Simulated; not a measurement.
# YbSn3, space group Pm-3m: a point defect in a supercell

Run with the DFT code, driven from Python.

`run_defect.py`
```python
'''An antisite in a supercell of YbSn3, against the perfect cell.'''

import dft as az
import numpy as np

params = {
    'functional': 'pbesol',
    'vdw': 'd3bjatm',
    'mesh': (2, 2, 3),
    'filling': 'fermi_dirac',
    'smearing_width': 0.1,
}

lattice = az.Lattice.of(
    (4.861, 0.0, 0.0),
    (0.0, 4.861, 0.0),
    (0.0, 0.0, 4.861),
)
sites = [
    ('Yb', (0.0, 0.0, 0.0)),
    ('Sn', (0.0, 0.5, 0.5)),
    ('Sn', (0.5, 0.0, 0.5)),
    ('Sn', (0.5, 0.5, 0.0)),
]
xtal = az.Crystal(lattice=lattice)
for symbol, position in sites:
    xtal = xtal.atom(symbol, position)
host = xtal.supercell(2, 2, 1)
defective = host.substitution('Yb', at=(0.5, 0.0, 0.5), replaces='Sn')

def prepare(structure):
    return (
        structure.calculation()
        .functional(params['functional'], dispersion=params['vdw'])
        .kpoints(*params['mesh'])
        .occupations(params['filling'], width=params['smearing_width'])
        .band_table()  # levels at the mesh points
    )


perfect = prepare(host).run().report
job = prepare(defective).forces()
out = job.run()
summary = out.report

n_host, n_defect = len(perfect['lattice']['sites']), len(summary['lattice']['sites'])
print(f'perfect cell: {n_host} atoms, F = {perfect["free_energy_ev"]:.4f} eV')
print(f'defect cell:  {n_defect} atoms, F = {summary["free_energy_ev"]:.4f} eV')
# chemical potentials are still to be added to this difference
print(f'difference {summary["free_energy_ev"] - perfect["free_energy_ev"]:.4f} eV (no chemical potentials)')

for site in out.lattice.sites:
    print(f'{site.symbol:2s}', ' '.join(f'{v:8.4f}' for v in site.position_ang))
```

Output of `python run_defect.py`:
```text
DeckWarning: basis.ecutwfc = 420 eV, auto-derived from the records' recommended cutoffs: set by Yb (normal level)
perfect cell: 16 atoms, F = -126116.0270 eV
defect cell:  16 atoms, F = -133843.3906 eV
difference -7727.3637 eV (no chemical potentials)
Yb   0.0000   0.0000   0.0000
Sn   0.0000   2.4305   2.4305
Yb   2.4305   0.0000   2.4305
Sn   2.4305   2.4305   0.0000
Yb   0.0000   4.8610   0.0000
Sn   0.0000   7.2915   2.4305
Sn   2.4305   4.8610   2.4305
Sn   2.4305   7.2915   0.0000
Yb   4.8610   0.0000   0.0000
Sn   4.8610   2.4305   2.4305
Sn   7.2915   0.0000   2.4305
Sn   7.2915   2.4305   0.0000
Yb   4.8610   4.8610   0.0000
Sn   4.8610   7.2915   2.4305
Sn   7.2915   4.8610   2.4305
Sn   7.2915   7.2915   0.0000
```
(Warnings from the package without file and line.)

Notes:
- Absolute energies stand on the zero of these potentials, so only differences at equal settings mean something. A total without «per atom» is that of the whole cell that was run.
- Semilocal functionals put the nearly full 4f shell of Yb too close to the Fermi level.
- Dispersion corrections can be off by several per cent in the lattices of metals, and by several GPa in the pressure at a fixed cell.
- For a metal this k-point mesh is coarse: on a finer one energies can move by several to tens of meV an atom and pressures by half a GPa or more, differences at one mesh by less.
- The atoms stand at ideal sites; relaxing them can change energy and levels by an eV or more.
- The difference holds no chemical potentials.
- Errors of mesh and smearing per atom add up over the supercell, so the energy can be off by tenths of an eV.
- The starting cell is as deposited in a crystallographic database; the results hold for this polymorph, which needn't be the stable one.
- The supercell is small, so the defect meets its images and the energies aren't those of an isolated defect; a partly filled defect level may also lower its energy by spin or distortion. For a charged cell the difference holds no correction, alignment or term for the electrons' reservoir.
- Finished in 87 s on 1 thread of Arm Neoverse V2, with other jobs on the host, peak memory 1.1 GiB.
